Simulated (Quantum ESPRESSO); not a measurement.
# CaS (Oldhamite) under changes of volume

One of the cells (22.979 Å³/atom); the others are scaled copies at fixed shape and fractional positions:

```
Ca S
1.0
     0.00000    2.84300    2.84300
     2.84300    0.00000    2.84300
     2.84300    2.84300    0.00000
Ca S
1 1
Direct
  0.00000 0.00000 0.00000
  0.50000 0.50000 0.50000
```

| Property | Result |
| --- | --- |
| Program | Quantum ESPRESSO 7.5 |
| Functional | LDA |
| Potentials or basis | GBRV 1.5 LDA |
| Cutoff | 612 eV |
| Density cutoff | 4898 eV |
| k mesh | 8 × 8 × 8 |
| Occupations | fermi-dirac, width 0.05 eV |
| Spin | no spin polarisation |

| volume (Å³/atom) | energy over the lowest point (meV/atom) | pressure (GPa) | gap on the mesh (eV) |
| --- | --- | --- | --- |
| 21.600 | 0.00 | -0.3 | 1.98 |
| 22.060 | 2.60 | -1.6 | 2.04 |
| 22.519 | 8.84 | -2.8 | 2.09 |
| 22.979 | 18.34 | -3.9 | 2.14 |
| 23.439 | 30.82 | -4.8 | 2.19 |
| 23.898 | 45.93 | -5.7 | 2.23 |
| 24.358 | ? | ? | ? |

Task: What does the run at 24.358 Å³/atom give?

Result: Energy over the lowest point 63.33 meV/atom; pressure -6.5 GPa; gap on the mesh 2.27 eV.

Worked out: A Birch-Murnaghan fit of order 3 (a polynomial in V^(-2/3)) to the other rows has its minimum at 21.53 Å³/atom, just outside them, with B0 = V·E''(V) = 67 GPa and B' = 3.8. It gives 63.48 meV/atom at 24.358 Å³/atom, against the run's 63.33, and -dE/dV = -6.5 GPa, against -6.5. A straight line through the other rows of the gap, of slope 2.47 eV per unit of ln V, extrapolates to 2.28 eV, against the run's 2.27.

Energies are extrapolated to zero smearing.

A mesh can miss the band edges.

Run times: 7 timed runs behind this (LDA single point; inputs of 2 atoms) took 12 to 17 s of wall time each (median 16 s), on 2 MPI ranks of Intel Xeon Platinum 8259CL (Skylake/Cascade Lake). Launch command: `OMP_NUM_THREADS=1 mpirun -n 2 pw.x -nk 2 -in pw.in > pw.out`. The hosts were shared with other jobs.
